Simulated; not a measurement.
The system is TbAu.

```
Au Tb
1.0
     3.57600    0.00000    0.00000
     0.00000    3.57600    0.00000
     0.00000    0.00000    3.57600
Au Tb
1 1
Direct
  0.00280 0.00345 0.99491
  0.49822 0.50308 0.49952
```

The cell isn't the ideal one: atoms moved at random, drawn with an rms of 0.05 Å.

A run of the program on this cell left the log below. Logs are shortened: lines on timing, memory, paths and dates and some standing lists are left out, and cuts for length are marked.

```text
Warning: where this run starts from atoms, the 4f shell of Tb (site 1, from 0) starts with a moment of 5.55 μB, by Hund's first rule and in the place of the 6.00 μB that the deck gives it, the electrons of either spin spread evenly over its orbitals. The first iterations hold it so, then one of them chooses the order of the orbitals in the run's own bands; that SCF has its whole band count from the start. To start from spheres of the given moment, with no order chosen, type scf.initial_density.shell_occupations: []
Warning: RAYON_NUM_THREADS=2 ignored (pool sized by the plan → 2); use --threads N
Engine: dft, aarch64-unknown-linux-gnu
Pseudopotentials: kind: paw
Pseudopotential: Au, paw, valence charge 19, recommended cutoff 420 eV (normal), Au.paw
Pseudopotential: Tb, paw, valence charge 19, recommended cutoff 420 eV (normal), Tb.paw
Functional definition: PBE
  parameter kappa = 0.804
  parameter beta = 0.06672455060314922
  exchange = pbe_x(kappa = kappa, mu = beta*pi^2/3)
  correlation = pbe_c(beta = beta)
Crystal: 2 atoms, lattice volume = 45.729 Å³
Basis set: ecut = 420 eV, 895 PW (Γ), exchange–correlation on 48×48×48 points (8 copies of the dense FFT grid, shifted against one another)
Bands: 27, of which v1, the nominal top of the filled ones, is band 19 counted from 1 (18 counted from 0)
Symmetry: 1 space group operations
Space group: P1 (ITA 1), of the structure as read, at distance tolerance 3.6e-5 Å
Magnetic group: BNS 1.1 (UNI 1), of the structure as read, at distance tolerance 3.6e-5 Å
k-points: 260 of 512 (time reversal used)
Non-local potential: Au, projectors of the file, l = 0: 3, l = 1: 2, l = 2: 2, l = 3: 1
Non-local potential: Tb, projectors of the file, l = 0: 3, l = 1: 2, l = 2: 2, l = 3: 3
PAW form: soft (Blöchl's): semilocal exchange-correlation on the pseudo side does not see the compensation charge
PAW one-centre angular grid: Au, 590 points (default); XC on 64 Gauss nodes
PAW one-centre angular grid: Tb, 590 points (default); XC on 64 Gauss nodes
Initial density: superposition of atomic densities (chi_scale 0.1, normalization cell)
Initial wavefunctions: pseudopotential atomic-orbital guess
Functional: x = pbe(κ = 0.804, μ = 0.2195149727645171), c = pbe(β = 0.06672455060314922)
SCF iter   1: F=—  HF=-23095.902360 eV  |F-HF|=—  |Δ(HF+E_count)|=         —  Δρ=4.66e-2 (↑3.92e-2 ↓4.66e-2)  dr2=3.81e0  dr2_m=8.82e-2  M=5.801 μB ∫|m|=5.801 μB  β_m=0.30  ethr=3.10e-3  ⟨swp⟩=5.4  Hψ=54041  notcnv=0  defer=38
preconditioner: auto → Kerker (q_TF=auto, 2.645 Å⁻¹)  [metal: Δε(μ)=0.029 eV  Ē_g=9.743 eV  σ=0.050 eV  W_gap=0.14  n_scr=18 (ndim 8)  ℏωp=29.1 eV  f_vac=0.000  D(μ)=2.69/eV (n_scr^D=26)]
spin=Collinear: Kerker preconditioning applied to the charge; magnetization (m = ρ↑ − ρ↓) channel mixes plain (no charge-response kernel on spin).
[... 29 lines left out ...]
E sigma→0 (E₀):  -23094.706885 eV
Entropy (-TS):   -0.031666 eV (-15.833 meV/atom)
Fermi energy:    16.782087 eV
--- Per-component energies (eV) ---
  E_band       = -228.510335
  E_kinetic    = 957.471098
  E_local      = -4522.017700  (includes V_loc(G=0)·N_el)
  E_nonlocal   = 739.482882
  E_hartree    = 1862.405793
  E_xc         = -418.494952
  E_vxc        = -481.858606  (∫ρ·V_xc dr)
  E_paw        = -16423.476725  (= ΣΔE_a)
  E_vpaw       = -646.395948  (= ΣTr[D̂ρ^β])
  E_aug_tail   = 0.001374  (compensation charges beyond the density's cutoff)
  E_ewald      = -5290.062823
  E_smearing   = -0.031666  (= −TS)
  E_closure    = 0.000000  (closes the sum)
  Σ components = -23094.722717   (vs F -23094.722717, Δ=0.00e0)
--- Forces (eV/Å), atoms counted from 1 ---
  atom   1  Au    -0.04688779    -0.00382429     0.04717818
  atom   2  Tb     0.04688756     0.00382433    -0.04717788
  max |Σ_I F_I| component: 2.92e-7 eV/Å
--- Stress (GPa, compression-positive) ---
        4.030408       0.006265      -0.006978
        0.006214       4.033920       0.004344
       -0.007490       0.003843       4.030567
  P = ⅓ Tr σ = 4.0316 GPa (40.316 kbar)
--- Band table (eV; the first three rows and the last of 520) ---
  k-point 0 ↑: bands = ["-89.3420", "-40.7482", "-40.7481", "-40.7427", "-29.4493", "-5.9623", "-5.9622", "-5.9611", "9.1909", "11.0997", "11.1003", "12.3223", "12.3237", "12.3346", "12.5743", "12.5753", "12.5989", "12.6009", "12.6011", "12.6088", "13.5759", "17.7736", "17.7752", "21.6820", "21.6832", "21.8419", "22.8561"]
  k-point 1 ↑: bands = ["-89.3420", "-40.7489", "-40.7480", "-40.7430", "-29.4461", "-6.0256", "-5.9584", "-5.9577", "9.4612", "11.1412", "11.2358", "12.2429", "12.2555", "12.2730", "12.5878", "12.5998", "12.6132", "12.6223", "12.6665", "12.6914", "13.5845", "17.6443", "17.7641", "20.5495", "20.6277", "21.6522", "21.9103"]
  k-point 2 ↑: bands = ["-89.3420", "-40.7510", "-40.7478", "-40.7433", "-29.4384", "-6.1757", "-5.9489", "-5.9484", "10.2047", "11.2416", "11.5988", "12.1135", "12.1477", "12.1742", "12.6002", "12.6145", "12.6650", "12.6760", "12.7643", "12.8490", "13.6093", "17.1161", "17.3204", "19.3148", "19.3898", "21.2384", "21.4484"]
  k-point 259 ↓: bands = ["-89.3416", "-40.7543", "-40.7542", "-40.7496", "-26.8361", "-4.4849", "-4.4839", "-4.4838", "11.9133", "11.9133", "11.9169", "13.0410", "13.0411", "15.2547", "15.2620", "15.2653", "15.7834", "16.5225", "16.9681", "16.9688", "17.4479", "17.4486", "17.5195", "18.1254", "23.9494", "23.9495", "24.8281"]
```

Task: Write the input and the command behind it.

Result: Single point with PBE, collinear spin, ferromagnetic start. The files as run (others can give the same):

input.yaml
```yaml
crystal:
  lattice:
    - [3.576, 0.0, 0.0]
    - [0.0, 3.576, 0.0]
    - [0.0, 0.0, 3.576]
  atoms:
    - { symbol: Au, position: [0.002797, 0.003452, -0.005092] }
    - { symbol: Tb, position: [0.498223, 0.503083, 0.499519], spin: 6.0 }
hamiltonian:
  xc: pbe
  pseudopotentials: { kind: paw }
magnetization:
  spin_polarized: true
kpoints:
  mp_grid: { grid: [8, 8, 8] }
scf:
  occupations: { method: fermi_dirac, width: 0.05 }
output:
  forces: true
  stress: true
  eigenvalues: true
```

Potentials or basis: built-in PAW.
Launch:
```console
$ dft run input.yaml --threads 2 --pin off --max-ram 5120MiB --backend cpu --events-out ev --progress --plain --runs-dir out
```

Caveat: the magnetic or orbital state may not be the lowest; without U or exact exchange the f levels are misplaced, which can close gaps and shift moments and volumes.

The PBE single point behind this (2 atoms in its input) took 73 s of wall time on 2 threads of Arm Neoverse V2, with a peak memory of 0.73 GiB. The host was shared with other jobs. The program was a development build.
